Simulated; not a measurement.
# BN (Qingsongite): a point defect seen from the nuclei (Se on an N site), part 2 of 2

How do the nuclei near a point defect see it? The defect is Se on an N site in BN (Qingsongite) (cell charge 0), first unrelaxed. The cell is a supercell built from a structure deposited in the COD. Planned: a relaxation, then a check of n_extra_bands with algorithm.

DFT, PBE, plane-wave PAW, default files, scalar-relativistic, as far as a step names no other.

### 3 A check on settings: scf.n_extra_bands = 4, scf.algorithm = direct_min

Contents of input.yaml:

```yaml
crystal:
  lattice:
    - [0.0, 5.4225, 5.4225]
    - [5.4225, 0.0, 5.4225]
    - [5.4225, 5.4225, 0.0]
  atoms:
    - { symbol: B, position: [-0.0144179322, -0.0144179322, -0.0141273743] }
    - { symbol: B, position: [-0.0144163595, -0.0144163595, 0.3768737612] }
    - { symbol: B, position: [-0.0001170744, -0.0001170744, 0.6670744615] }
    - { symbol: B, position: [-0.0144162306, 0.3765828451, -0.0141291418] }
    - { symbol: B, position: [-0.001314202, 0.3346475127, 0.334937705] }
    - { symbol: B, position: [-0.0013150256, 0.3346489858, 0.6656416495] }
    - { symbol: B, position: [-0.0001170578, 0.6667826844, 0.0001737025] }
    - { symbol: B, position: [-0.0013146972, 0.6653518026, 0.3349381872] }
    - { symbol: B, position: [-0.0001167017, 0.666784008, 0.6670734165] }
    - { symbol: B, position: [0.3765828451, -0.0144162306, -0.0141291418] }
    - { symbol: B, position: [0.3346475127, -0.001314202, 0.334937705] }
    - { symbol: B, position: [0.3346489858, -0.0013150256, 0.6656416495] }
    - { symbol: B, position: [0.3346474644, 0.3346474644, -0.0010241835] }
    - { symbol: B, position: [0.3333331729, 0.3333331729, 0.333622804] }
    - { symbol: B, position: [0.3346491126, 0.3346491126, 0.6656402884] }
    - { symbol: B, position: [0.3346484933, 0.6653521424, -0.0010250211] }
    - { symbol: B, position: [0.3346481818, 0.6653516519, 0.3349384834] }
    - { symbol: B, position: [0.3332644567, 0.6666900534, 0.6669789589] }
    - { symbol: B, position: [0.6667826844, -0.0001170578, 0.0001737025] }
    - { symbol: B, position: [0.6653518026, -0.0013146972, 0.3349381872] }
    - { symbol: B, position: [0.666784008, -0.0001167017, 0.6670734165] }
    - { symbol: B, position: [0.6653521424, 0.3346484933, -0.0010250211] }
    - { symbol: B, position: [0.6653516519, 0.3346481818, 0.3349384834] }
    - { symbol: B, position: [0.6666900534, 0.3332644567, 0.6669789589] }
    - { symbol: B, position: [0.666783332, 0.666783332, 0.0001738918] }
    - { symbol: B, position: [0.6666899587, 0.6666899587, 0.3335534964] }
    - { symbol: B, position: [0.6666901616, 0.6666901616, 0.6669790042] }
    - { symbol: Se, position: [0.0833319857, 0.0833319857, 0.0836236729], spin: 1.0 }
    - { symbol: "N", position: [0.0829375755, 0.0829375755, 0.4232135009] }
    - { symbol: "N", position: [0.0829374018, 0.0829374018, 0.7448263165] }
    - { symbol: "N", position: [0.082937369, 0.4229214367, 0.0832279486] }
    - { symbol: "N", position: [0.0830058856, 0.4167759988, 0.4170654342] }
    - { symbol: "N", position: [0.0829382585, 0.4229233627, 0.7448238366] }
    - { symbol: "N", position: [0.0829377249, 0.7445339275, 0.0832277237] }
    - { symbol: "N", position: [0.0829391136, 0.7445342718, 0.4232126395] }
    - { symbol: "N", position: [0.0837651797, 0.7498562622, 0.750146334] }
    - { symbol: "N", position: [0.4229214367, 0.082937369, 0.0832279486] }
    - { symbol: "N", position: [0.4167759988, 0.0830058856, 0.4170654342] }
    - { symbol: "N", position: [0.4229233627, 0.0829382585, 0.7448238366] }
    - { symbol: "N", position: [0.4167763239, 0.4167763239, 0.0832939644] }
    - { symbol: "N", position: [0.4167757274, 0.4167757274, 0.4170649123] }
    - { symbol: "N", position: [0.4168653468, 0.4168653468, 0.7500915468] }
    - { symbol: "N", position: [0.4229230495, 0.7445347693, 0.0832278148] }
    - { symbol: "N", position: [0.416864875, 0.7498020211, 0.4171552884] }
    - { symbol: "N", position: [0.4168656642, 0.7498019637, 0.750091467] }
    - { symbol: "N", position: [0.7445339275, 0.0829377249, 0.0832277237] }
    - { symbol: "N", position: [0.7445342718, 0.0829391136, 0.4232126395] }
    - { symbol: "N", position: [0.7498562622, 0.0837651797, 0.750146334] }
    - { symbol: "N", position: [0.7445347693, 0.4229230495, 0.0832278148] }
    - { symbol: "N", position: [0.7498020211, 0.416864875, 0.4171552884] }
    - { symbol: "N", position: [0.7498019637, 0.4168656642, 0.750091467] }
    - { symbol: "N", position: [0.7498564948, 0.7498564948, 0.0840544232] }
    - { symbol: "N", position: [0.7498015952, 0.7498015952, 0.4171559015] }
    - { symbol: "N", position: [0.7498556756, 0.7498556756, 0.7501450412] }
magnetization:
  spin_polarized: true
kpoints:
  mp_grid: { grid: [3, 3, 3] }
scf:
  occupations: { method: fermi_dirac, width: 0.01 }
  n_extra_bands: 4
  algorithm: direct_min
hamiltonian:
  xc: pbe
  pseudopotentials: { kind: paw }
output:
  forces: true
  stress: true
  populations: true
  efg:
    quadrupole_moments_barn: { B: 0.04059, "N": 0.02044 }
    contact_densities: true
  write_density: true
  write_potential: true
  elf: true
  volumetric_format: npy
```

On the command line:

```sh
dft run input.yaml --threads 4 --pin off --max-ram 8192MiB --backend cpu --events-out ev --progress --plain --runs-dir out
```

The program printed:

```text
[... 143 lines left out ...]
  atom  36  N  V_zz =    -0.013243   η = 0.0000   by run symmetry: allowed   C_q = -0.0065 MHz
            electrostatic potential = -518.680466 V   contact ρ = 1411.463146 e/Å³   contact ρ_s (e/Å³): all electrons +0.078285, valence +0.077414
  atom  37  N  V_zz =    -1.476310   η = 0.8375   by run symmetry: allowed   C_q = -0.7296 MHz
            electrostatic potential = -518.555950 V   contact ρ = 1411.490377 e/Å³   contact ρ_s (e/Å³): all electrons +0.103408, valence +0.101760
  atom  38  N  V_zz =    +0.092710   η = 0.0000   by run symmetry: allowed   C_q = +0.0458 MHz
            electrostatic potential = -518.604886 V   contact ρ = 1411.370195 e/Å³   contact ρ_s (e/Å³): all electrons +0.070250, valence +0.069347
  atom  39  N  V_zz =    -1.476310   η = 0.8375   by run symmetry: allowed   C_q = -0.7296 MHz
            electrostatic potential = -518.555950 V   contact ρ = 1411.490377 e/Å³   contact ρ_s (e/Å³): all electrons +0.103408, valence +0.101760
  atom  40  N  V_zz =    +0.092710   η = 0.0000   by run symmetry: allowed   C_q = +0.0458 MHz
            electrostatic potential = -518.604886 V   contact ρ = 1411.370195 e/Å³   contact ρ_s (e/Å³): all electrons +0.070250, valence +0.069347
  atom  41  N  V_zz =    +0.092710   η = 0.0000   by run symmetry: allowed   C_q = +0.0458 MHz
            electrostatic potential = -518.604886 V   contact ρ = 1411.370195 e/Å³   contact ρ_s (e/Å³): all electrons +0.070250, valence +0.069347
  atom  42  N  V_zz =    +0.134651   η = 0.3134   by run symmetry: allowed   C_q = +0.0665 MHz
            electrostatic potential = -518.637452 V   contact ρ = 1411.437211 e/Å³   contact ρ_s (e/Å³): all electrons +0.102524, valence +0.101055
  atom  43  N  V_zz =    -1.476310   η = 0.8375   by run symmetry: allowed   C_q = -0.7296 MHz
            electrostatic potential = -518.555950 V   contact ρ = 1411.490377 e/Å³   contact ρ_s (e/Å³): all electrons +0.103408, valence +0.101760
  atom  44  N  V_zz =    +0.134651   η = 0.3134   by run symmetry: allowed   C_q = +0.0665 MHz
            electrostatic potential = -518.637452 V   contact ρ = 1411.437211 e/Å³   contact ρ_s (e/Å³): all electrons +0.102524, valence +0.101055
  atom  45  N  V_zz =    +0.134651   η = 0.3134   by run symmetry: allowed   C_q = +0.0665 MHz
            electrostatic potential = -518.637452 V   contact ρ = 1411.437211 e/Å³   contact ρ_s (e/Å³): all electrons +0.102524, valence +0.101055
  atom  46  N  V_zz =    -1.476310   η = 0.8375   by run symmetry: allowed   C_q = -0.7296 MHz
            electrostatic potential = -518.555950 V   contact ρ = 1411.490377 e/Å³   contact ρ_s (e/Å³): all electrons +0.103408, valence +0.101760
  atom  47  N  V_zz =    -1.476310   η = 0.8375   by run symmetry: allowed   C_q = -0.7296 MHz
            electrostatic potential = -518.555950 V   contact ρ = 1411.490377 e/Å³   contact ρ_s (e/Å³): all electrons +0.103408, valence +0.101760
  atom  48  N  V_zz =    -0.013243   η = 0.0000   by run symmetry: allowed   C_q = -0.0065 MHz
            electrostatic potential = -518.680466 V   contact ρ = 1411.463146 e/Å³   contact ρ_s (e/Å³): all electrons +0.078285, valence +0.077414
  atom  49  N  V_zz =    -1.476310   η = 0.8375   by run symmetry: allowed   C_q = -0.7296 MHz
            electrostatic potential = -518.555950 V   contact ρ = 1411.490377 e/Å³   contact ρ_s (e/Å³): all electrons +0.103408, valence +0.101760
  atom  50  N  V_zz =    +0.134651   η = 0.3134   by run symmetry: allowed   C_q = +0.0665 MHz
            electrostatic potential = -518.637452 V   contact ρ = 1411.437211 e/Å³   contact ρ_s (e/Å³): all electrons +0.102524, valence +0.101055
  atom  51  N  V_zz =    +0.134651   η = 0.3134   by run symmetry: allowed   C_q = +0.0665 MHz
            electrostatic potential = -518.637452 V   contact ρ = 1411.437211 e/Å³   contact ρ_s (e/Å³): all electrons +0.102524, valence +0.101055
  atom  52  N  V_zz =    -0.013243   η = 0.0000   by run symmetry: allowed   C_q = -0.0065 MHz
            electrostatic potential = -518.680466 V   contact ρ = 1411.463146 e/Å³   contact ρ_s (e/Å³): all electrons +0.078285, valence +0.077414
  atom  53  N  V_zz =    +0.134651   η = 0.3134   by run symmetry: allowed   C_q = +0.0665 MHz
            electrostatic potential = -518.637452 V   contact ρ = 1411.437211 e/Å³   contact ρ_s (e/Å³): all electrons +0.102524, valence +0.101055
  atom  54  N  V_zz =    -0.013243   η = 0.0000   by run symmetry: allowed   C_q = -0.0065 MHz
            electrostatic potential = -518.680466 V   contact ρ = 1411.463146 e/Å³   contact ρ_s (e/Å³): all electrons +0.078285, valence +0.077414
--- Band table (eV; the first three rows and the last of 8) ---
[... 4 lines left out ...]
--- Löwdin populations: 54 sites ---
  site symbol       q [e]    m [muB]
[... 54 lines left out ...]
  spilling = 0.003917 (of n_electrons = 227.000000)
```

Run time: 32 s. Hardware: 4 threads of AMD EPYC 9R45 (Zen 5), shared host; peak memory 1.7 GiB.

At the end: no gap over 0.1 eV on the mesh, largest force 0.002 eV/Å, pressure 19.3 GPa, net moment 0.31 μB.

Beside the values of step 2 (V_zz in 10²¹ V/m²):

| site | atoms | V_zz, PBE relaxed | V_zz, new settings | η, PBE relaxed | η, new settings | m, PBE relaxed (μB) | m, new settings (μB) |
| --- | --- | --- | --- | --- | --- | --- | --- |
| Se | 28 | <0.01 | 0.00 | – | – | 0.00 | 0.00 |
| B1 | 1, 2, 4, … | 0.34 | 0.34 | 0.00 | 0.00 | 0.00 | 0.00 |
| N29 | 29, 30, 31, … | -1.48 | -1.48 | 0.84 | 0.84 | 0.00 | 0.00 |
| B5 | 5, 6, 8, … | -0.18 | -0.18 | 0.72 | 0.72 | 0.00 | 0.00 |
| N42 | 42, 44, 45, … | 0.13 | 0.13 | 0.31 | 0.31 | 0.00 | 0.00 |
| B3 | 3, 7, 9, … | -0.13 | -0.13 | 0.87 | 0.87 | 0.00 | 0.00 |
| N36 | 36, 48, 52, … | -0.013 | -0.013 | 0.00 | 0.00 | 0.00 | 0.00 |
| N32 | 32, 38, 40, … | 0.093 | 0.093 | 0.00 | 0.00 | 0.00 | 0.00 |
| B18 | 18, 24, 26, … | -0.020 | -0.020 | 0.00 | 0.00 | 0.00 | 0.00 |
| B14 | 14 | <0.01 | 0.00 | – | – | 0.00 | 0.00 |

The sizes of the gradients above 0.15 moved by less than 0.1 % at any site. The free energy stayed within 0.1 meV/atom.

Density in a lattice plane of the grid's cell (edges 7.67 and 7.67 Å, at 0.083 of the third edge), which holds Se and N.

Values in e/Å³, 12 rows by 12 columns:
```
 0.67  0.45  0.37  0.43  0.66  0.49  0.28  0.40  0.73  0.42  0.28  0.47
 1.52  1.38  0.25  0.23  1.25  1.63  0.31  0.25  1.52  1.64  0.28  0.28
 1.63  3.63  1.50  0.38  1.38  3.65  1.75  0.42  1.53  3.64  1.64  0.42
 0.78  1.80  1.60  0.71  0.70  1.61  1.78  0.79  0.72  1.52  1.51  0.73
 0.79  0.45  0.27  0.39  0.73  0.42  0.27  0.43  0.79  0.42  0.25  0.40
 1.62  1.93  0.30  0.25  1.52  1.64  0.27  0.27  1.80  1.75  0.31  0.29
 1.53  3.67  1.72  0.42  1.53  3.64  1.64  0.42  1.62  3.65  1.62  0.49
 0.65  1.25  1.36  0.71  0.72  1.52  1.51  0.73  0.70  1.37  1.24  0.65
 0.85  0.46  0.23  0.36  0.71  0.42  0.25  0.39  0.71  0.38  0.23  0.43
 2.49  3.20  0.40  0.23  1.37  1.72  0.30  0.27  1.62  1.50  0.25  0.38
 2.50 37.50  3.18  0.46  1.25  3.67  1.92  0.46  1.81  3.63  1.37  0.45
 0.85  2.48  2.45  0.84  0.65  1.52  1.61  0.79  0.78  1.62  1.51  0.67
```
Columns run along the first of these edges and rows up along the second, over one cell in 12 and 12 even steps from the bottom left corner. Atoms in the plane (fractional): Se at (0.08, 0.08), N at (0.08, 0.42), N at (0.08, 0.74), N at (0.42, 0.08), N at (0.42, 0.42), N at (0.42, 0.74), N at (0.74, 0.08), N at (0.74, 0.42), N at (0.75, 0.75).

ELF in the same plane.

Ten even steps from '0' (0.05) to '9' (0.87):
```
477777752366554224556632
753222246642102587310135
997300148995101699840027
866751158767511686675116
840586369504863695048636
996599549965995499669954
489888624888896247888862
444443344444443444333334
996100169851002698510016
899720169986202799862026
842773268437732683277437
972498469614984696159836
698799638987996389879842
555677522677775226766544
974111256532112565311147
998510169973002699720048
756751158888402788872047
720476248405852783177347
962279748943995698359748
998689954898896269889955
```
Columns run along the first of these edges and rows up along the second, over one cell in 24 and 20 even steps from the bottom left corner. Atoms in the plane (fractional): Se at (0.08, 0.08), N at (0.08, 0.42), N at (0.08, 0.74), N at (0.42, 0.08), N at (0.42, 0.42), N at (0.42, 0.74), N at (0.74, 0.08), N at (0.74, 0.42), N at (0.75, 0.75).

Both are smooth fields of the valence electrons: close to the nuclei they are not physical.

The highest ELF values outside the cores: 0.93 on the B–N line, 0.7 Å from B; 0.91 on the B–Se line, 0.8 Å from B.

### 4 Results

This closing draws on all 2 parts.

| quantity | value |
| --- | --- |
| state (step 2) | no gap over 0.1 eV on the mesh, largest force 0.002 eV/Å, pressure 19.3 GPa, net moment 0.31 μB |
| V_zz by site, step 2 (10²¹ V/m²) | Se <0.01, B1 0.34, N29 -1.48, B5 -0.18, N42 0.13, B3 -0.13, N36 -0.013, N32 0.093, … |
| largest C_Q in size, step 2 | 0.730 MHz, ¹⁴N at N29 |
| step 3 (scf.n_extra_bands = 4, scf.algorithm = direct_min) against step 2 | less than 0.1 % at any site |

What this shows: The largest gradient sits at N29 (4 B at 1.53–1.58 Å). The net moment, 0.31 μB, is not a whole number, so some states are partly filled and this isn't the spin of an isolated centre. With states at the Fermi level, this mesh doesn't settle the gradients near the defect. The defect repeats with the cell of 54 atoms, so it feels its images: sites between two images don't show the values beside a lone defect, and zeros or small values of η there can come from the images' arrangement. The centre was started off its lattice site, so that it could distort. The defect cell has no gap above 0.1 eV on its mesh, so the values hang on the smearing and the k-mesh. The cell keeps the host's lattice, where the PBE pressure is 19 GPa. The run lost much of its start moments, and a state with larger moments may lie lower.
